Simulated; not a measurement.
Runs of the program on Mg2Ge. Symmetry: Fm-3m, No. 225, cubic system. Conventional cell: a = 6.378 Å, b = 6.378 Å, c = 6.378 Å, α = 90.00°, β = 90.00°, γ = 90.00°. Ge (site symmetry m-3m) is surrounded by 8 Mg at 2.76 Å. Mg (site symmetry -43m) has 4 Ge at 2.76 Å as nearest neighbours.

```tsv
task	level	cell	smearing	gap on the mesh (eV)	pressure (GPa)	relaxed volume (Å³/atom)
relaxation of cell and atoms	PBE+D4	relaxed	fermi-dirac 0.05 eV	(a)	0.0	21.37
single point	PBE	as given	gaussian 0.019 eV	0.28	1.0	-
relaxation of cell and atoms	PBEsol+D3(BJ)	relaxed	fermi-dirac 0.05 eV	0.18	0.0	20.64
single point	PBE	as given	gaussian 0.017 eV	0.28	1.0	-
single point	PBE	as given	gaussian 0.021 eV	0.28	1.0	-
```

Alike in all rows: potentials or basis built-in PAW; no spin polarisation; k mesh 7 × 7 × 7; cutoff (eV) 420.

Fill in the values left out.

(a) 0.27.

Caveats: odd divisions of the mesh miss points on the zone boundary, where band edges often lie, so the gap on the mesh can be too wide; the plane-wave basis is chosen anew once the cell has moved, so the energies of steps on either side of that aren't comparable (some runs); the PAW data sets come from PBE, with cores solved anew for the run's functional, which leaves a small shift of forces and pressure (some runs).

A k mesh can miss the band edges, and the runs leave out spin-orbit coupling on Ge.

Wall times with 3 atoms in the input: PBE single point (3 runs), 1.1 to 1.3 s each; PBEsol+D3(BJ) cell relaxation, 4.7 s; PBE+D4 cell relaxation, 7.5 s. They ran on one thread of Intel Xeon at 2.3 GHz. Launch command: `dft run input.yaml --threads 1 --pin off --max-ram 3584MiB --backend cpu --events-out ev --progress --plain --runs-dir out`. This isn't a like-for-like benchmark. The hosts were shared with other jobs. The program was a development build.
